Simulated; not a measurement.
# Straining Nb2O5

The calculation used DFT PBEsol, scalar-relativistic, plane waves, PAW. Run with 420 eV cutoff, 8×8×8 k-mesh, Gaussian smearing of 0.02 eV, no spin polarisation.

Reference structure (relaxed):

```
Nb O
1.0
     6.43409   -1.91020    0.01018
     6.43409    1.91020    0.01018
    -0.05191    0.00000    3.95799
Nb O
2 5
Direct
  0.85338 0.85338 0.93762
  0.14662 0.14662 0.06238
  0.85114 0.85114 0.48675
  0.14886 0.14886 0.51325
  0.00000 0.00000 0.00000
  0.68485 0.68485 0.00376
  0.31515 0.31515 0.99624
```

Deformation: biaxial strain in the a-b plane, with the length and tilt of c and the atoms relaxed, all within the symmetry that the strain leaves. Energies are extrapolated to zero smearing. Stress is positive in compression, on the Cartesian axes of the cell above. Gaps are Kohn–Sham gaps over the whole zone.

```
strain (%)  ΔE (meV/atom) a (Å) b (Å) c (Å)  σxx (GPa)  σyy (GPa)  σzz (GPa)  σyz (GPa)  σxz (GPa)  σxy (GPa) gap (eV)
      -3.0           30.3  6.510  6.510  4.061      10.08      12.35       0.00       0.00      -0.03       0.00      2.38
      -1.5              ?  6.611  6.611      ?          ?          ?          ?          ?          ?          ?         ?
      +0.0            0.0  6.712  6.712  3.958       0.00       0.00      -0.02       0.00       0.00       0.00      2.17
      +1.5            8.0  6.812  6.812  3.925      -5.93      -6.34       0.00       0.00      -0.01       0.00      2.01
      +3.0              ?  6.913  6.913      ?          ?          ?          ?          ?          ?          ?         ?
```

Question: Fill in the row at -1.5 %.

Answer: ΔE 7.9 meV/atom; c 4.002 Å; σxx 5.56 GPa; σyy 6.41 GPa; σzz 0.00 GPa; σyz 0.00 GPa; σxz 0.00 GPa; σxy 0.00 GPa; gap 2.34 eV.

Question: Fill in the row at +3.0 %.

Answer: ΔE 31.9 meV/atom; c 3.900 Å; σxx -11.66 GPa; σyy -12.21 GPa; σzz 0.00 GPa; σyz 0.00 GPa; σxz -0.03 GPa; σxy 0.00 GPa; gap 1.87 eV.

Cost: 10 of the runs behind this (inputs of 7 atoms) took 6.7 to 56 s of wall time each (median 18 s), on 2 threads of AMD EPYC 9R45 (Zen 5) or Arm Neoverse V2. Of these: PBEsol single point, 12 s; PBEsol cell relaxation (4 runs), 37 to 56 s each. Launch command: `dft run input.yaml --threads 2 --pin off --max-ram 5120MiB --backend cpu --events-out ev --progress --plain --runs-dir out`. This isn't a like-for-like benchmark. The hosts were shared with other jobs. The program was a development build.
